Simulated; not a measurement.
A (010) slab of TiGe2 (Fddd (No. 70)), 5 planes, outer planes TiGe2 (top) and TiGe2 (bottom), with 15 atoms (Ti5Ge10) in a surface cell of A = 21.282 Å², as cut from the bulk:

```
CELL_PARAMETERS angstrom
4.99240 0.00000 0.00000
-2.49620 4.26296 0.00000
0.00000 0.00000 23.73253
ATOMIC_POSITIONS crystal
Ti 0.50000 0.00000 0.31602
Ge 0.83167 0.66335 0.31602
Ge 0.16833 0.33665 0.31602
Ti 0.50000 0.50000 0.40801
Ge 0.16833 0.83665 0.40801
Ge 0.83167 0.16335 0.40801
Ti 0.00000 0.00000 0.50000
Ge 0.33167 0.66335 0.50000
Ge 0.66833 0.33665 0.50000
Ti 0.00000 0.50000 0.59199
Ge 0.66833 0.83665 0.59199
Ge 0.33167 0.16335 0.59199
Ti 0.50000 0.00000 0.68398
Ge 0.83167 0.66335 0.68398
Ge 0.16833 0.33665 0.68398
```

These are results of DFT PBEsol, scalar-relativistic, plane waves, PAW, not measurements. Plane waves to 420 eV, a k mesh through Γ of 8×8×1 on the computed 15-atom cell and Gaussian smearing (0.10 eV); no spin polarisation. The cell repeats along c with a dipole correction in the vacuum.

Against the same 15 atoms in the bulk, the slab as cut lies 4.846 eV higher and the relaxed slab 4.698 eV higher.

(1) Work out the surface energy before and after relaxation.

(2) What is the ideal work of this cut, per area?

Results:

(1) The slab has two faces, so γ = (E_slab − N·E_bulk)/(2A), the mean of both. As cut: 4.846/(2 × 21.282) = 0.1139 eV/Å², and 1 eV/Å² = 16.02 J/m², so γ = 1.82 J/m². Relaxed: 4.698/(2 × 21.282) = 0.1104 eV/Å² = 1.77 J/m². Relaxation recovers 3 % of the cost of cutting.

(2) Griffith's ideal work is 2γ: 3.65 J/m² if the new faces stay rigid, 3.54 J/m² if they relax. One thickness was run, 5 planes, so γ can still shift with it.

Wall times, where recorded: PBEsol single point (2 runs, 6 to 15 atoms), 6.1 to 79 s each on 2 threads of Intel Xeon 6975P-C (Granite Rapids); PBEsol relaxation (15 atoms), 6.5 min on 2 threads of Intel Xeon 6975P-C (Granite Rapids); PBEsol cell relaxation (6 atoms), 6.5 min on one thread of Arm Neoverse V1. This isn't a like-for-like benchmark. The hosts were shared with other jobs. The program was a development build.
